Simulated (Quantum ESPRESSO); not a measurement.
CuF2 under changes of volume

One of the cells (16.882 Å³/atom); the others are scaled copies at fixed shape and fractional positions:

```
CELL_PARAMETERS angstrom
3.74701 0.00000 0.00000
0.00000 3.74701 0.00000
0.00000 0.00000 3.60731
ATOMIC_POSITIONS crystal
Cu 0.00000 0.00000 0.00000
F 0.00000 0.50000 0.00000
F 0.50000 0.00000 0.00000
```

The cell comes from a database or a generator and needn't be the stable form of this composition.

* Program: Quantum ESPRESSO 7.5
* Functional: LDA
* Potentials or basis: GBRV 1.5 LDA
* Cutoff: 762 eV
* Density cutoff: 6095 eV
* k mesh: 7 × 7 × 7
* Occupations: fermi-dirac, width 0.05 eV
* Spin: no spin polarisation

```csv
volume (Å³/atom),energy over the lowest point (meV/atom),pressure (GPa)
15.869,0.00,-2.3
16.207,6.12,-3.9
16.545,15.46,-5.3
16.882,27.63,-6.5
17.220,?,?
17.558,59.12,-8.6
17.895,77.88,-9.4
```

Problem. What does the run at 17.220 Å³/atom give?

Solution. Energy over the lowest point 42.28 meV/atom; pressure -7.6 GPa.

Worked out: A Birch-Murnaghan fit of order 3 (a polynomial in V^(-2/3)) to the other rows has its minimum at 15.49 Å³/atom, just outside them, with B0 = V·E''(V) = 91 GPa and B' = 4.8 at fixed shape and positions, which overstates the stiffness. It gives 42.27 meV/atom at 17.220 Å³/atom, against the run's 42.28, and -dE/dV = -7.5 GPa, against -7.6.

Energies are extrapolated to zero smearing.

Caveats: an odd number of electrons without spin polarisation forces a metal; a magnetic or distorted state may lie lower; the run has no spin polarisation.

Cost: 7 timed runs behind this (LDA single point; inputs of 3 atoms) took 7.8 to 8.6 s of wall time each (median 8.5 s), on 2 MPI ranks of AMD EPYC 9R45 (Zen 5). Launch command: `OMP_NUM_THREADS=1 mpirun -n 2 pw.x -nk 2 -in pw.in > pw.out`. The hosts were shared with other jobs.
